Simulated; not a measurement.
# How TiSi stores the work of compression

All numbers below come from DFT PBEsol, scalar-relativistic, plane waves, PAW. Run with 420 eV cutoff, 10×6×10 k-mesh, Gaussian smearing of 0.10 eV, no spin polarisation.

The relaxed crystal:

```
CELL_PARAMETERS angstrom
3.60079 0.00000 0.00000
0.00000 7.57856 0.00000
0.00000 0.00000 4.14290
ATOMIC_POSITIONS crystal
Ti 0.00000 0.50000 0.05076
Ti 0.50000 0.50000 0.55074
Ti 0.50000 0.00000 0.55075
Ti 0.00000 0.00000 0.05075
Si 0.00000 0.75000 0.55075
Si 0.00000 0.25000 0.55075
Si 0.50000 0.25000 0.05075
Si 0.50000 0.75000 0.05075
```

Cell and atoms were relaxed at each target pressure within the start's symmetry (Cmmm), at zero temperature; other phases can be more stable under pressure. H = E + PV with P the target; E is the free energy at the smearing used, whose derivative the pressure is, per atom and counted from zero pressure.

| P (GPa) | V (Å³/atom) | E − E0 (meV) | H − H0 (meV) |
| --- | --- | --- | --- |
| 0 | 14.132 | 0.0 | 0.0 |
| 2 | 13.931 | 1.3 | 175.2 |
| 5 | 13.665 | 7.0 | 433.5 |
| 10 | 13.273 | 25.1 | 853.6 |
| 20 | 12.618 | 85.5 | 1660.6 |

Thermodynamics gives dH/dP = V along a relaxed path. Integrate V over P by the trapezoid rule and compare with the computed enthalpies.

With 1 eV/Å³ = 160.22 GPa, each step adds the mean volume times ΔP / 160.22:
| P (GPa) | ∫V dP (meV) | H − H0 (meV) | difference (meV) |
| --- | --- | --- | --- |
| 2 | 175.2 | 175.2 | 0.0 |
| 5 | 433.5 | 433.5 | 0.1 |
| 10 | 853.9 | 853.6 | 0.3 |
| 20 | 1661.8 | 1660.6 | 1.3 |

V(P) curves upward, so the trapezoid rule runs high; integrating a smooth curve through the same points puts that excess at about 1.1 meV at 20 GPa, against the 1.3 meV found.

At 20 GPa, how much of the enthalpy change is stored energy and how much is the PV term?

E rises by 86 meV/atom and PV is 20 × 12.618 / 160.22 = 1575 meV/atom, so PV makes 95 % of ΔH. So between rival structures at high pressure a small difference in volume can outweigh the difference in energy: 1 % of this volume is worth 15.8 meV/atom at this pressure.

What bulk modulus do the lowest pressures give, and how is the compression shared among the axes?

From the pressures that the runs reached, -2.01 GPa (14.349 Å³) and 2.03 GPa (13.931 Å³), B = −ΔP/Δln V = 4.04 / 0.0296 = 137 GPa, a mean over that range. The linear compressibilities −Δln(length)/ΔP are 1.30 along a, 1.36 along b, 4.66 along c (in TPa⁻¹). With fixed angles they add up to 1/B: 7.32 against 7.32. Softest: c, at 64 % of the volume change per axis.

Timing: 5 of the runs behind this (inputs of 8 atoms) took 60 s to 1.9 min of wall time each (median 68 s), on 2 threads of Intel Xeon Platinum 8488C (Sapphire Rapids). Launch command: `dft run input.yaml --threads 2 --pin off --max-ram 5120MiB --backend cpu --events-out ev --progress --plain --runs-dir out`. The hosts were shared, so the times are rough. The program was a development build.
